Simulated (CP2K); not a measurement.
# SiC (Moissanite 3C) (F-43m) in CP2K: notebook

Aim: see how the results for SiC (Moissanite 3C) move with the level of theory and the settings. Levels: RPBE, revPBE. Tasks: band structure.

All numbers are computed with CP2K 2026.2; they aren't measurements. Logs are shortened: lines on timing, memory, paths and dates and some standing lists are left out, and cuts for length are marked.

**Experimental background.**

“Insight into the structural, elastic and electronic properties of a new orthorhombic 6O-SiC polytype”, 2020, pmc:7200658 quotes, for a bulk crystal of SiC: band gap 2.4 eV (indirect).

The runs below are set against these values where they give the same quantity.

**1. Starting point**

It takes space group F-43m (No. 216, cubic). Conventional cell: a = 4.358 Å, b = 4.358 Å, c = 4.358 Å, α = 90.00°, β = 90.00°, γ = 90.00°. Around Si (site symmetry -43m) lie 4 C at 1.89 Å. C (site symmetry -43m) has 4 Si at 1.89 Å as nearest neighbours.

**2. Band structure, RPBE**

File sic_bands.inp:

```
&GLOBAL
  PROJECT sic_bands
  RUN_TYPE ENERGY_FORCE
  PRINT_LEVEL LOW
&END GLOBAL
&FORCE_EVAL
  METHOD QS
  STRESS_TENSOR ANALYTICAL
  &DFT
    BASIS_SET_FILE_NAME BASIS_MOLOPT_UZH
    POTENTIAL_FILE_NAME POTENTIAL_UZH
    &MGRID
      CUTOFF 450
      REL_CUTOFF 60
      NGRIDS 5
    &END MGRID
    &QS
      METHOD GPW
      EPS_DEFAULT 1.0E-10
    &END QS
    &KPOINTS
      SCHEME MONKHORST-PACK 10 10 10
      GAMMA_CENTERED T
      SYMMETRY T
      SYMMETRY_BACKEND SPGLIB
    &END KPOINTS
    &SCF
      SCF_GUESS ATOMIC
      EPS_SCF 1.0E-6
      MAX_SCF 100
      ADDED_MOS 10
      CHOLESKY OFF
      EPS_EIGVAL 1.0E-7
      &DIAGONALIZATION ON
        ALGORITHM STANDARD
      &END DIAGONALIZATION
      &MIXING ON
        METHOD BROYDEN_MIXING
        ALPHA 0.4
        BETA 1.5
        NBUFFER 8
      &END MIXING
      &SMEAR ON
        METHOD FERMI_DIRAC
        ELECTRONIC_TEMPERATURE [K] 580.226
      &END SMEAR
    &END SCF
    &XC
      &XC_FUNCTIONAL
        &GGA_X_RPBE
        &END GGA_X_RPBE
        &GGA_C_PBE
        &END GGA_C_PBE
      &END XC_FUNCTIONAL
    &END XC
    &PRINT
      &KPOINTS ON
      &END KPOINTS
      &MULLIKEN ON
      &END MULLIKEN
      &MO ON
        ENERGIES T
        OCCUPATION_NUMBERS T
        &EACH
          QS_SCF 0
        &END EACH
        ADD_LAST NUMERIC
      &END MO
      &LOWDIN ON
      &END LOWDIN
      &HIRSHFELD ON
        SHAPE_FUNCTION DENSITY
      &END HIRSHFELD
      &BAND_STRUCTURE
        FILE_NAME bands.bs
        ADDED_MOS 2
        &KPOINT_SET
          UNITS B_VECTOR
          NPOINTS 10
          SPECIAL_POINT GAMMA 0.00000000 0.00000000 0.00000000
          SPECIAL_POINT X 0.50000000 0.00000000 0.50000000
          SPECIAL_POINT W 0.50000000 0.25000000 0.75000000
          SPECIAL_POINT K 0.37500000 0.37500000 0.75000000
          SPECIAL_POINT GAMMA 0.00000000 0.00000000 0.00000000
          SPECIAL_POINT L 0.50000000 0.50000000 0.50000000
          SPECIAL_POINT U 0.62500000 0.25000000 0.62500000
          SPECIAL_POINT W 0.50000000 0.25000000 0.75000000
          SPECIAL_POINT L 0.50000000 0.50000000 0.50000000
          SPECIAL_POINT K 0.37500000 0.37500000 0.75000000
        &END KPOINT_SET
        &KPOINT_SET
          UNITS B_VECTOR
          NPOINTS 10
          SPECIAL_POINT U 0.62500000 0.25000000 0.62500000
          SPECIAL_POINT X 0.50000000 0.00000000 0.50000000
        &END KPOINT_SET
      &END BAND_STRUCTURE
    &END PRINT
  &END DFT
  &SUBSYS
    &CELL
      A 3.0815713524 0.0000000000 0.0000000000
      B 1.5407856762 2.6687190748 0.0000000000
      C 1.5407856762 0.8895730249 2.5160924731
      PERIODIC XYZ
    &END CELL
    &COORD
      Si  0.0000000000 0.0000000000 0.0000000000
      C   4.6223570286 2.6687190748 1.8870693548
    &END COORD
    &KIND Si
      BASIS_SET TZVP-MOLOPT-PBE-GTH-q4
      POTENTIAL GTH-PBE-q4
    &END KIND
    &KIND C
      BASIS_SET TZVP-MOLOPT-PBE-GTH-q4
      POTENTIAL GTH-PBE-q4
    &END KIND
    &PRINT
      &ATOMIC_COORDINATES ON
      &END ATOMIC_COORDINATES
      &CELL ON
      &END CELL
    &END PRINT
  &END SUBSYS
  &PRINT
    &FORCES ON
    &END FORCES
    &STRESS_TENSOR ON
    &END STRESS_TENSOR
  &END PRINT
&END FORCE_EVAL
```

Potentials or basis: POTENTIAL_UZH Si GTH-PBE-q4, C GTH-PBE-q4; TZVP-MOLOPT-PBE-GTH basis.

The run is started by

```console
$ OMP_NUM_THREADS=1 cp2k.psmp -i sic_bands.inp -o sic_bands.out
```

sic_bands.out:

```text

 CP2K| version string:                                       CP2K version 2026.2
 CP2K| Input file name                                             sic_bands.inp

 GLOBAL| Force Environment number                                              1
 GLOBAL| Basis set file name                                    BASIS_MOLOPT_UZH
 GLOBAL| Potential file name                                       POTENTIAL_UZH
 GLOBAL| MM Potential file name                                     MM_POTENTIAL
 GLOBAL| Coordinate file name                                      __STD_INPUT__
 GLOBAL| Method name                                                        CP2K
 GLOBAL| Project name                                                  sic_bands
 GLOBAL| Run type                                                   ENERGY_FORCE
 GLOBAL| FFT library                                                       FFTW3
[... 6 lines left out ...]
 GLOBAL| Total number of message passing processes                             1
 GLOBAL| Number of threads for this process                                    1
 GLOBAL| CPU model name                                                  UNKNOWN

 CELL| Volume [angstrom^3]:                                            20.691963
 CELL| Vector a [angstrom]:       3.082     0.000     0.000   |a| =     3.081571
 CELL| Vector b [angstrom]:       1.541     2.669     0.000   |b| =     3.081571
 CELL| Vector c [angstrom]:       1.541     0.890     2.516   |c| =     3.081571
 CELL| Angle (b,c), alpha [degree]:                                    60.000000
 CELL| Angle (a,c), beta  [degree]:                                    60.000000
 CELL| Angle (a,b), gamma [degree]:                                    60.000000
 CELL| Numerically orthorhombic:                                              NO
 CELL| Periodicity                                                           XYZ

 CELL_REF| Volume [angstrom^3]:                                        20.691963
 CELL_REF| Vector a [angstrom     3.082     0.000     0.000   |a| =     3.081571
 CELL_REF| Vector b [angstrom     1.541     2.669     0.000   |b| =     3.081571
 CELL_REF| Vector c [angstrom     1.541     0.890     2.516   |c| =     3.081571
 CELL_REF| Angle (b,c), alpha [degree]:                                60.000000
 CELL_REF| Angle (a,c), beta  [degree]:                                60.000000
 CELL_REF| Angle (a,b), gamma [degree]:                                60.000000
 CELL_REF| Numerically orthorhombic:                                          NO
 CELL_REF| Periodicity                                                       XYZ
[... 12 lines left out ...]
                             - Atoms:                                          2
                             - Shell sets:                                     2
                             - Shells:                                        14
                             - Primitive Cartesian functions:                  9
                             - Cartesian basis functions:                     36
                             - Spherical basis functions:                     34

  Maximum angular momentum of- Orbital basis functions:                        2
                             - Local part of the GTH pseudopotential:          2
                             - Non-local part of the GTH pseudopotential:      2

 MODULE QUICKSTEP: ATOMIC COORDINATES IN ANGSTROM

   Atom Kind Element         X             Y             Z       Z(eff)     Mass
      1    1 Si   14      0.000000      0.000000      0.000000   4.0000  28.0855
      2    2 C     6      4.622357      2.668719      1.887069   4.0000  12.0107

 SCF PARAMETERS         Density guess:                                    ATOMIC
                        --------------------------------------------------------
                        max_scf:                                             100
[... 7 lines left out ...]
                        --------------------------------------------------------
                        level_shift [a.u.]:                             0.000000
                        added MOs                                        10    0
                        --------------------------------------------------------
                        Mixing method:                            BROYDEN_MIXING
[... 11 lines left out ...]
 *******************************************************************************
 BRILLOUIN| K-point scheme                                        Monkhorst-Pack
 BRILLOUIN| K-Point grid                                            10   10   10
 BRILLOUIN| Gamma-centered k-point mesh                                     ON
 BRILLOUIN| K-point symmetry accuracy                               0.100000E-05
 BRILLOUIN| K-Point point group symmetrization                                ON
 BRILLOUIN| Symmetry backend                                             SPGLIB
[... 25 lines left out ...]
 MO|      8               0.698940              19.019111               0.000000
 MO|      9               0.923841              25.138999               0.000000
 MO|     10               0.923841              25.139002               0.000000
 MO|     11               0.977400              26.596394               0.000000
 MO|     12               1.152960              31.373625               0.000000
 MO|     13               1.185240              32.252023               0.000000
[... 261 lines left out ...]
 MO|      4               0.173530               4.721985               2.000000
 MO|      5               0.412940              11.236676               0.000000
 MO|      6               0.512806              13.954159               0.000000
 MO|      7               0.723620              19.690692               0.000000
 MO|      8               0.784878              21.357606               0.000000
 MO|      9               0.824908              22.446886               0.000000
 MO|     10               1.003286              27.300791               0.000000
 MO|     11               1.116679              30.386394               0.000000
 MO|     12               1.197633              32.589260               0.000000
 MO|     13               1.241997              33.796444               0.000000
 MO|     14               1.375355              37.425303               0.000000
 MO| Sum:                                                               8.000000
 MO| E(Fermi):            0.324922 a.u.          8.841582 eV
 MO| Band gap:            0.239411 a.u.          6.514691 eV

 [... the levels of further k-points ...]

 !-----------------------------------------------------------------------------!
                     Mulliken Population Analysis

 #  Atom  Element  Kind  Atomic population                           Net charge
       1     Si       1          3.611638                              0.388362
       2     C        2          4.388362                             -0.388362
 # Total charge                              8.000000                  0.000000

 !-----------------------------------------------------------------------------!

 !-----------------------------------------------------------------------------!
                           Hirshfeld Charges

  #Atom  Element  Kind  Ref Charge     Population                    Net charge
      1       Si     1       4.000          3.700                         0.300
      2       C      2       4.000          4.300                        -0.300

  Total Charge                                                           -0.000
 !-----------------------------------------------------------------------------!

 LOWDIN POPULATION ANALYSIS

 #  Atom  Element  Kind  Atomic population                           Net charge
       1     Si       1          3.773997                              0.226003
       2     C        2          4.226003                             -0.226003
 # Total charge                              8.000000                  0.000000

 KPOINTS| Band Structure Calculation
 KPOINTS| Number of k-point sets                                               2
 KPOINTS| Number of added MOs/bands                                            2
 KPOINTS| Number of k-points in set    1                                      91
 KPOINTS| In units of b-vector [2pi/Bohr]
 KPOINTS| Special point     1       GAMMA     0.000000     0.000000     0.000000
 KPOINTS| Special point     2           X     0.500000     0.000000     0.500000
 KPOINTS| Special point     3           W     0.500000     0.250000     0.750000
 KPOINTS| Special point     4           K     0.375000     0.375000     0.750000
 KPOINTS| Special point     5       GAMMA     0.000000     0.000000     0.000000
 KPOINTS| Special point     6           L     0.500000     0.500000     0.500000
 KPOINTS| Special point     7           U     0.625000     0.250000     0.625000
 KPOINTS| Special point     8           W     0.500000     0.250000     0.750000
 KPOINTS| Special point     9           L     0.500000     0.500000     0.500000
 KPOINTS| Special point    10           K     0.375000     0.375000     0.750000
 KPOINTS| Number of k-points in set    2                                      11
 KPOINTS| In units of b-vector [2pi/Bohr]
 KPOINTS| Special point     1           U     0.625000     0.250000     0.625000
 KPOINTS| Special point     2           X     0.500000     0.000000     0.500000

 ENERGY| Total FORCE_EVAL ( QS ) energy [hartree]             -9.650993493274111

 FORCES| Atomic forces [hartree/bohr]
 FORCES|   Atom     x               y               z               |f|
 FORCES|      1  6.47624212E-11  3.52586425E-09 -5.82026616E-09   6.80524879E-09
 FORCES|      2 -8.56781680E-09 -8.45095802E-09  2.34947147E-09   1.22615738E-08
 FORCES| Sum    -8.50305437E-09 -4.92509377E-09 -3.47079469E-09
 FORCES| Total atomic force                                       1.04213674E-08

 STRESS| Analytical stress tensor [bar]
 STRESS|                        x                   y                   z
 STRESS|      x        3.13602447154E+04   2.82621634917E-01   2.19937024789E-01
 STRESS|      y        2.82621634917E-01   3.13594169857E+04   1.23030753177E-01
 STRESS|      z        2.19937024789E-01   1.23030753177E-01   3.13596742802E+04
 STRESS| 1/3 Trace                                             3.13597786604E+04
 STRESS| Determinant                                           3.08403264215E+13

 STRESS| Eigenvectors and eigenvalues of the analytical stress tensor [bar]
 STRESS|                        1                   2                   3
 STRESS| Eigenvalues   3.13593202653E+04   3.13596013549E+04   3.13604143611E+04
 STRESS|      x          -0.249236228931     -0.353651214418      0.901560935672
 STRESS|      y           0.952295506841      0.079792174584      0.294561498716
 STRESS|      z          -0.176109539319      0.931967825312      0.316893361787
```

It took 49 s on 1 thread of Arm Neoverse V2, shared host; peak memory 0.25 GiB.

Results:

```
Free energy             : -262.6169 eV
Pressure                : 3.1 GPa
Band gap on the k mesh  : 1.60 eV, indirect (least direct gap 4.78 eV)
Band gap along the path : 1.60 eV, indirect (least direct gap 4.78 eV)
Mulliken charges        : Si +0.39; C -0.39 e
Hirshfeld charges       : Si +0.30; C -0.30 e
```

Levels at the corners of the path, in eV from the valence-band top:
```
point  band 1  band 2  band 3  band 4  band 5  band 6  band 7  band 8
    Γ  -15.40    0.00    0.00    0.00    7.05    7.38    7.38    7.38
    X  -10.39   -7.81   -3.17   -3.17    1.60    4.44   14.12   14.12
    W  -10.17   -7.03   -4.98   -4.66    5.47    9.56    9.99   10.10
    K  -10.40   -7.28   -5.53   -2.58    3.32    7.99   12.22   12.66
    Γ  -15.40    0.00    0.00    0.00    7.05    7.38    7.38    7.38
    L  -11.85   -8.54   -1.04   -1.04    5.58    7.47    7.47   11.01
    U  -10.40   -7.28   -5.53   -2.58    3.32    7.99   12.22   12.66
    W  -10.17   -7.03   -4.98   -4.66    5.47    9.56    9.99   10.10
    L  -11.85   -8.54   -1.04   -1.04    5.58    7.47    7.47   11.01
    K  -10.40   -7.28   -5.53   -2.58    3.32    7.99   12.22   12.66
    U  -10.40   -7.28   -5.53   -2.58    3.32    7.99   12.22   12.66
    X  -10.39   -7.81   -3.17   -3.17    1.60    4.44   14.12   14.12
```

Caveat: Mulliken charges move with the basis; the potentials were made for another functional, which shifts forces and pressure; the basis of atomic orbitals isn't converged, which shifts pressures, moduli and gaps.

**3. Band structure, revPBE**

sic_bands.inp: that of step 2 with these lines changed.

```diff
@@ -49,4 +49,4 @@
       &XC_FUNCTIONAL
-        &GGA_X_RPBE
-        &END GGA_X_RPBE
+        &GGA_X_PBE_R
+        &END GGA_X_PBE_R
         &GGA_C_PBE
@@ -75,6 +75,6 @@
         FILE_NAME bands.bs
-        ADDED_MOS 2
+        ADDED_MOS 4
         &KPOINT_SET
           UNITS B_VECTOR
-          NPOINTS 10
+          NPOINTS 8
           SPECIAL_POINT GAMMA 0.00000000 0.00000000 0.00000000
@@ -92,3 +92,3 @@
           UNITS B_VECTOR
-          NPOINTS 10
+          NPOINTS 8
           SPECIAL_POINT U 0.62500000 0.25000000 0.62500000
@@ -107,4 +107,5 @@
     &COORD
+      SCALED
       Si  0.0000000000 0.0000000000 0.0000000000
-      C   4.6223570286 2.6687190748 1.8870693548
+      C   0.7500000000 0.7500000000 0.7500000000
     &END COORD
```

Potentials or basis: POTENTIAL_UZH Si GTH-PBE-q4, C GTH-PBE-q4; TZVP-MOLOPT-PBE-GTH basis.

The run is started by

```console
$ OMP_NUM_THREADS=1 cp2k.psmp -i sic_bands.inp -o sic_bands.out
```

Run time: 49 s. Hardware: 1 thread of Arm Neoverse V2, shared host; peak memory 0.25 GiB.

The run converged. Its results:

| Property | Result |
| --- | --- |
| Free energy | -262.5895 eV |
| Pressure | 3.0 GPa |
| Band gap on the k mesh | 1.59 eV, indirect (least direct gap 4.76 eV) |
| Band gap along the path | 1.59 eV, indirect (least direct gap 4.76 eV) |
| Mulliken charges | Si +0.39; C -0.39 e |
| Hirshfeld charges | Si +0.30; C -0.30 e |

Levels at the corners of the path, in eV from the valence-band top:
| point | band 1 | band 2 | band 3 | band 4 | band 5 | band 6 | band 7 | band 8 |
| --- | --- | --- | --- | --- | --- | --- | --- | --- |
| Γ | -15.41 | 0.00 | 0.00 | 0.00 | 7.04 | 7.37 | 7.37 | 7.37 |
| X | -10.39 | -7.81 | -3.17 | -3.17 | 1.59 | 4.42 | 14.12 | 14.12 |
| W | -10.16 | -7.04 | -4.99 | -4.67 | 5.46 | 9.56 | 9.98 | 10.08 |
| K | -10.40 | -7.29 | -5.53 | -2.58 | 3.31 | 7.98 | 12.21 | 12.66 |
| Γ | -15.41 | 0.00 | 0.00 | 0.00 | 7.04 | 7.37 | 7.37 | 7.37 |
| L | -11.85 | -8.55 | -1.04 | -1.04 | 5.58 | 7.47 | 7.47 | 10.99 |
| U | -10.40 | -7.29 | -5.53 | -2.58 | 3.31 | 7.98 | 12.21 | 12.66 |
| W | -10.16 | -7.04 | -4.99 | -4.67 | 5.46 | 9.56 | 9.98 | 10.08 |
| L | -11.85 | -8.55 | -1.04 | -1.04 | 5.58 | 7.47 | 7.47 | 10.99 |
| K | -10.40 | -7.29 | -5.53 | -2.58 | 3.31 | 7.98 | 12.21 | 12.66 |
| U | -10.40 | -7.29 | -5.53 | -2.58 | 3.31 | 7.98 | 12.21 | 12.66 |
| X | -10.39 | -7.81 | -3.17 | -3.17 | 1.59 | 4.42 | 14.12 | 14.12 |

Caveat: Mulliken charges move with the basis; the potentials were made for another functional, which shifts forces and pressure; the basis of atomic orbitals isn't converged, which shifts pressures, moduli and gaps.

**4. Against experiment**

Step 2. A measured gap of SiC is 2.4 eV (indirect; quoted in “Insight into the structural, elastic and electronic properties of a new orthorhombic 6O-SiC polytype”, 2020, pmc:7200658); the calculated 1.60 eV misses it by -0.80 eV. The value is that of RPBE in an atomic basis (POTENTIAL_UZH Si GTH-PBE-q4, C GTH-PBE-q4; TZVP-MOLOPT-PBE-GTH basis), whose error adds to the functional's,, without temperature or zero-point motion. Semilocal functionals fall short of measured gaps as a rule.

Step 3. A measured gap of SiC is 2.4 eV (indirect; quoted in “Insight into the structural, elastic and electronic properties of a new orthorhombic 6O-SiC polytype”, 2020, pmc:7200658); the calculated 1.59 eV misses it by -0.81 eV. The value is that of revPBE in an atomic basis (POTENTIAL_UZH Si GTH-PBE-q4, C GTH-PBE-q4; TZVP-MOLOPT-PBE-GTH basis), whose error adds to the functional's,, without temperature or zero-point motion. Semilocal functionals fall short of measured gaps as a rule.
